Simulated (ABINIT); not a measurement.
Crystal: YN.

```
Y N
1.0
     0.00000    2.64799    2.64799
     2.64799    0.00000    2.64799
     2.64799    2.64799    0.00000
Y N
1 1
Direct
  0.00000 0.00000 0.00000
  0.25000 0.25000 0.25000
```

The cell comes from a database or a generator and needn't be the stable form of this composition.

Base run:

```yaml
Program: ABINIT 10.8.3 (patched build)
Functional: BLYP
Potentials_or_basis: JTH PAW PBE v2.0
Cutoff: 844 eV
k_mesh: 9 × 9 × 9
Occupations: fermi-dirac, width 0.05 eV
Spin: no spin polarisation
```

Its results: band gap on the k mesh 2.32 eV, indirect (least direct gap 2.44 eV); pressure 2.2 GPa.

**Question.** After a change of settings the same cell gave: band gap on the k mesh 2.11 eV, indirect (least direct gap 2.33 eV); pressure -1.5 GPa. Which change was it?
A. functional from BLYP to WC
B. functional from BLYP to AM05
C. functional from BLYP to r2SCAN
D. functional from BLYP to PW91

**Answer.** D.

PW91 binds more tightly than BLYP, so the same cell stands under less pressure.

Caveats: the PAW data sets were made with another functional, which shifts forces and pressure a little; an odd mesh through Γ misses points on the zone boundary, where band edges often lie.

Runs at the PBE level aren't shown here.

Run times: 10 timed runs behind this (inputs of 2 atoms) took 26 to 87 s of wall time each (median 32 s), on one thread of Arm Neoverse V2. Of these: WC single point, 27 s; AM05 single point, 31 s; BLYP single point, 33 s; PW91 single point, 35 s; r2SCAN single point, 83 s; SCAN single point, 87 s. This isn't a like-for-like benchmark. The hosts were shared with other jobs.
